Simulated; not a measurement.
# ScAs (database structure): how the settings move a relaxation

Question: which choices in the input matter for ScAs (database structure)?

Computed with an electronic-structure code (reference: DFT r2SCAN, plane waves, PAW, scalar-relativistic, no spin polarisation, unless a step's input says otherwise).

### 1 The structure to begin with

The structure is cubic, space group Fm-3m (No. 225). Conventional cell: a = 5.543 Å, b = 5.543 Å, c = 5.543 Å, α = 90.00°, β = 90.00°, γ = 90.00°. As (site symmetry m-3m) is surrounded by 6 Sc at 2.77 Å. Sc (site symmetry m-3m) is surrounded by 6 As at 2.77 Å.

Coordinates:

```xyz
2
Lattice="0.0000 2.7717 2.7717 2.7717 0.0000 2.7717 2.7717 2.7717 0.0000" Properties=species:S:1:pos:R:3 pbc="T T T"
As    2.7717    2.7717    2.7717
Sc    0.0000    0.0000    0.0000
```

### 2 Baseline

Input file input.yaml:

```yaml
crystal:
  lattice:
    - [0.0, 2.771691, 2.771691]
    - [2.771691, 0.0, 2.771691]
    - [2.771691, 2.771691, 0.0]
  atoms:
    - { symbol: As, position: [0.5, 0.5, 0.5] }
    - { symbol: Sc, position: [0.0, 0.0, 0.0] }
  symmetry: { tolerance: 0.0003 }
kpoints:
  mp_grid: { grid: [6, 6, 6], shift: [0, 0, 0] }
magnetization:
  spin_polarized: false
scf:
  occupations: { method: fermi_dirac }
hamiltonian:
  pseudopotentials: { kind: paw }
  xc: r2scan
basis:
  ecutwfc: 500
output:
  forces: true
  stress: true
  eigenvalues: true
relax:
  max_steps: 40
  cell: {}
```

Launch:

```
> dft run input.yaml --threads 1 --pin off --max-ram 2560MiB --backend cpu --events-out ev --progress --plain --runs-dir out
```

### 3 Changing settings: n_extra_bands 1, chi_scale 0.3

input.yaml: that of step 2 with these lines changed.

```diff
@@ -15,2 +15,4 @@
   occupations: { method: fermi_dirac }
+  n_extra_bands: 1
+  initial_density: { chi_scale: 0.3 }
 hamiltonian:
```

### 4 Changing settings: scf.algorithm direct_min, dr2_threshold 1.0e-08, accuracy medium

input.yaml: that of step 2 with these lines changed.

```diff
@@ -15,2 +15,4 @@
   occupations: { method: fermi_dirac }
+  algorithm: direct_min
+  convergence: { dr2_threshold: 1.0e-08 }
 hamiltonian:
@@ -27 +29,2 @@
   cell: {}
+accuracy: medium
```

### 5 Changing settings: mp_grid.grid [8, 8, 8], occupations.method tetrahedron_uncorrected

input.yaml: that of step 2 with these lines changed.

```diff
@@ -10,3 +10,3 @@
 kpoints:
-  mp_grid: { grid: [6, 6, 6], shift: [0, 0, 0] }
+  mp_grid: { grid: [8, 8, 8], shift: [0, 0, 0] }
 magnetization:
@@ -14,3 +14,3 @@
 scf:
-  occupations: { method: fermi_dirac }
+  occupations: { method: tetrahedron_uncorrected }
 hamiltonian:
```

### 6 A run with other settings

input.yaml: that of step 2 with these lines changed.

```diff
@@ -2,5 +2,5 @@
   lattice:
-    - [0.0, 2.771691, 2.771691]
-    - [2.771691, 0.0, 2.771691]
-    - [2.771691, 2.771691, 0.0]
+    - [0.0, 1.9401837, 1.9401837]
+    - [1.9401837, 0.0, 1.9401837]
+    - [1.9401837, 1.9401837, 0.0]
   atoms:
@@ -15,2 +15,3 @@
   occupations: { method: fermi_dirac }
+  max_iter: 80
 hamiltonian:
```

(Steps that only read results are left out.)

What does the calculation give? Wanted: for each run, ending; energy change; pressure; gap; force.

As calculated:

```tsv
run	ending	energy change	pressure (GPa)	gap (eV)	force (eV/Å)	cycles	time
reference	converged	0	0.0	0.00	0.00	30	12 s
1: n_extra_bands 1, chi_scale 0.3	converged	0.0 meV/atom	0.0	0.00	0.00	30	10 s
2: scf.algorithm direct_min, dr2_threshold 1.0e-08, accuracy medium	converged	0.0 meV/atom	0.0	0.00	0.00	27	27 s
3: mp_grid.grid [8, 8, 8], occupations.method tetrahedron_uncorrected	converged	+5.2 meV/atom (σ→0)	0.0	0.00	0.00	32	14 s
4: structure	converged	0.0 meV/atom	0.0	0.00	0.00	96	24 s
```

What this shows: Of the variants the dearest is «scf.algorithm direct_min, dr2_threshold 1.0e-08, accuracy medium» (27 s), the cheapest «n_extra_bands 1, chi_scale 0.3» (10 s), on a shared host.

The reference is no final answer either: its mesh is coarse for a cell with so small a gap or none.

Cost: 5 timed runs behind this (inputs of 2 atoms) needed 10 to 27 s of wall time each (median 14 s), on one thread of Arm Neoverse V2. The machines were shared with other jobs. The program was a development build.
